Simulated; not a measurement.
SiO2: the gap under pressure

SiO2, R32, a = 7.957 Å, c = 7.849 Å. This isn't the usual stable structure of the compound. The program: r2SCAN, PAW, 500 eV, Γ-centred 6×6×6 mesh on 9 atoms, Gaussian smearing 0.02 eV; no spin polarisation. Cell and atoms are relaxed at each pressure, and no other structure is tried, so the rows at high pressure may lie past a change of phase. The gap is sought over the whole zone. The pressures are the targets, met within 0.03 GPa.

| P (GPa) | gap y (eV) |
| --- | --- |
| -2.0 | ? |
| 0.0 | 6.352 |
| 2.0 | 6.364 |
| 5.0 | 6.313 |
| 10.0 | 6.140 |
| 20.0 | 5.573 |

Problem. Fit y = E0 + αP + βP² to the other rows and predict the missing gap.

Solution. Least squares on the rows shown. y = 6.3645 − 0.0029458 P − 0.0018370 P². So α = -2.9 meV/GPa, but an edge moves to another point of the zone between 0 and 2 GPa, so this isn't the slope at zero pressure. With a term in P³ added, the coefficient of P becomes 0.01004, 441 % more, which shows how far this figure hangs on the form. At P = -2.0 the fit asked for gives 6.363 eV. The run gave 6.265 eV, so the fit is 0.098 eV too high, 12 % of the span of the series, against an rms of 0.010 eV on the fitted rows. The row lies outside the fitted range. With a term in P³ added, a fit to the same known rows predicts 6.318 eV, which recovers part of the miss; the known rows don't hold the rest. Also, among the fitted rows a band edge sits at another point of the zone at 2, 5, 10, 20 GPa than at zero pressure, so one curve spans more than one gap, which can bend the series.

Semilocal functionals give gaps under the measured ones; changes of the gap mostly carry over better.

Timing: 12 of the runs behind this (inputs of 9 atoms) needed 24 s to 2.2 min of wall time each (median 59 s), on 2 threads of various AMD EPYC and Arm Neoverse processors. For example: r2SCAN cell relaxation, 24 s. Launch command: `dft run input.yaml --threads 2 --pin off --max-ram 5120MiB --backend cpu --events-out ev --progress --plain --runs-dir out`. The hosts were shared with other jobs. The program was a development build.
